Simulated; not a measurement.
## MgAu: enthalpy against pressure

MgAu, Pm-3m, a = 3.306 Å. The structure is a COD entry; whether it is the stable form wasn't checked. The program: PBE, PAW, 420 eV, Γ-centred 14×14×14 mesh on 2 atoms, Gaussian smearing 0.10 eV; no spin polarisation. Cell and atoms are relaxed at each pressure, and no other structure is tried, so the rows at high pressure may lie past a change of phase. y is the enthalpy over the state at zero pressure; there V0 = 18.059 Å³/atom. The pressures are the targets, met within 0.01 GPa.

| P (GPa) | y (eV/atom) |
| --- | --- |
| -1.0 | -0.1134 |
| 0.0 | 0.0000 |
| 1.0 | 0.1121 |
| 4.0 | 0.4408 |
| 12.0 | ? |
| 25.0 | 2.5307 |
| 50.0 | 4.7308 |
| 90.0 | 7.8865 |

Problem. Fit y = c1 P + c2 P² + c3 P³ to the other rows, say what c1 and c2 mean, and predict the missing value.

Solution. Least squares on the rows shown. y = 0.10999 P − 0.00038231 P² + 1.4876×10⁻⁶ P³. Since dH/dP = V, c1 is V0: 0.10999 eV/GPa × 160.2 = 17.620 Å³ against 18.059; c2 = −V0/(2B0) gives B0 = 144 GPa, where a Birch–Murnaghan fit to the volumes of the same runs (not shown) gives 82 GPa: a cubic over this range folds the higher terms into c2. Above P = −c2/(3 c3) = 86 GPa the cubic's slope, the volume, would rise with pressure, so the form fails there. At P = 12.0 the fit asked for gives 1.2674 eV/atom. The run gave 1.2739 eV/atom, so the fit is 0.0065 eV/atom too low, within twice the rms miss on the fitted rows (0.0035 eV/atom).

Spin–orbit coupling is left out, which can shift energies with elements as heavy as these.

Run times: 8 of the runs behind this (inputs of 2 atoms) took 5.7 to 20 s of wall time each (median 18 s), on 1 to 4 threads of Arm Neoverse V1 (where recorded). Among them: PBE cell relaxation, 5.7 s on 4 threads. Some hosts were shared, so the times are rough. The program was a development build.
